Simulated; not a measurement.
# How far is PAW off for YIn₃?

```
Y In
1.0
     4.62564    0.00000    0.00000
     0.00000    4.62564    0.00000
     0.00000    0.00000    4.62564
Y In
1 3
Direct
  0.00000 0.00000 0.00000
  0.00000 0.50000 0.50000
  0.50000 0.50000 0.00000
  0.50000 0.00000 0.50000
```

Atom numbers follow the list: Y1, In2, In3, In4.

Conventional cell: a = 4.626 Å, b = 4.626 Å, c = 4.626 Å, α = 90.00°, β = 90.00°, γ = 90.00°. Y (atom 1) has 12 In at 3.27 Å as nearest neighbours. Around In (atom 2) lie 4 Y at 3.27 Å and 8 In at 3.27 Å.

The cell is the one relaxed in the Materials Project (mp-20131), not relaxed further here; entries there can be hypothetical.

No spin–orbit coupling, which matters for the heavy atoms here.

Methods: DFT, r2SCAN, PAW with the program's default frozen-core files, scalar-relativistic; DFT, r2SCAN, all-electron PAW with datasets made for the crystal, scalar-relativistic; DFT, r2SCAN, all-electron LAPW, scalar-relativistic.

For PAW: a Γ-centred 8×8×8 k mesh, Fermi–Dirac smearing of 0.05 eV, cutoff 500 eV, no spin polarisation; the PAW files were made with PBE, and the program remakes their frozen cores for this functional. The crystal-made all-electron datasets (AE datasets) take a cutoff of 260 eV at this cell. LAPW targets a basis error of 1 meV/atom. The runs share mesh, smearing and spin set-up. Plane-wave (PAW) pressures include the program's estimate of the Pulay term.

Stress and pressure are positive in compression.

Spin–orbit coupling is left out, which moves gradients at and beside heavy atoms by some per cent and at worst by a factor of two.

In a metal, gradients converge slowly with the k mesh: the values move by tens of per cent from one mesh to another, at times in sign, so only the comparison on one mesh counts.

Levels count from the Fermi level.

| quantity | PAW | AE datasets | LAPW |
| --- | --- | --- | --- |
| pressure (GPa) | -0.36 | -0.33 | -0.34 |
| highest filled level at X (eV) | -1.061 | -1.062 | -1.063 |
| lowest empty level at X (eV) | 1.362 | 1.360 | 1.361 |
| highest filled level at R (eV) | -2.678 | -2.679 | -2.679 |
| lowest empty level at R (eV) | 2.168 | 2.167 | 2.166 |
| highest filled level at Γ (eV) | -1.789 | -1.789 | -1.789 |
| lowest empty level at Γ (eV) | 2.172 | 2.171 | 2.171 |
| field gradient Vzz at In2 (10²¹ V/m²) | ? | ? | – |

Q: What belongs in the row "field gradient Vzz at In2 (10²¹ V/m²)", column "PAW"?

A: 11.90.

Q: Give the missing entry: row "field gradient Vzz at In2 (10²¹ V/m²)", column "AE datasets".

A: 12.41.

Run times: 3 timed runs behind this (inputs of 4 atoms) needed 33 to 52 s of wall time each, on one thread (processor not recorded). The program was a development build.
